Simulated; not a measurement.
Relax this structure to zero stress and force, keeping its symmetry:

```cif
data_structure
_symmetry_space_group_name_H-M 'P-3m1'
_symmetry_Int_Tables_number 164
_cell_length_a 3.7395
_cell_length_b 3.7395
_cell_length_c 5.3434
_cell_angle_alpha 90.000
_cell_angle_beta 90.000
_cell_angle_gamma 120.000
_cell_volume 64.71
loop_
_atom_site_label
_atom_site_type_symbol
_atom_site_symmetry_multiplicity
_atom_site_Wyckoff_symbol
_atom_site_fract_x
_atom_site_fract_y
_atom_site_fract_z
_atom_site_occupancy
Co1 Co 1 a 0.00000 0.00000 0.00000 1
Te1 Te 2 d 0.66667 0.33333 0.75247 1
```

These are results of DFT PBEsol, scalar-relativistic, plane waves, PAW, not measurements.

Plane waves to 420 eV, a k mesh through Γ of 15×15×8 on the computed 3-atom cell and Gaussian smearing (0.10 eV); no spin polarisation.

Question: What does it relax to?

Answer: The volume increases by 0.02 Å³/atom to 21.59 Å³/atom, and the energy falls by 2.1 meV/atom. Final structure:
Space group P-3m1 (No. 164). a = 3.730 Å, b = 3.730 Å, c = 5.376 Å, α = 90.00°, β = 90.00°, γ = 120.00°
```json
{"atom": "Co", "site": "1a", "symmetry": "-3m.", "x": "0.0000", "y": "0.0000", "z": "0.0000"}
{"atom": "Te", "site": "2d", "symmetry": "3m.", "x": "0.6667", "y": "0.3333", "z": "0.7571"}
```

Course of the relaxation (steps run on the plane waves of an earlier cell, and the basis is chosen afresh near the end, so energy and pressure can step there; trial steps that raised the energy were taken back; energies are free energies):

| step | E − E_final (meV/atom) | largest force component (eV/Å) | P (GPa) | V (Å³/atom) |
| --- | --- | --- | --- | --- |
| 1 | 2.1 | 0.250 | -1.00 | 21.57 |
| 2 | 7.8 | 0.383 | 0.03 | 22.19 |
| 3 | 0.1 | 0.006 | -0.31 | 21.67 |
| 4 | 0.0 | 0.004 | -0.06 | 21.60 |
| 5 | 0.0 | 0.000 | -0.03 | 21.60 |
| 6 | 0.0 | 0.000 | -0.03 | 21.60 |
| 7 | 0.0 | 0.000 | 0.00 | 21.59 |
| 8 | 0.0 | 0.000 | 0.00 | 21.59 |

Cost: 1 run of about 1.1 core-minutes, on AMD EPYC 9R45 (Zen 5) (shared hosts).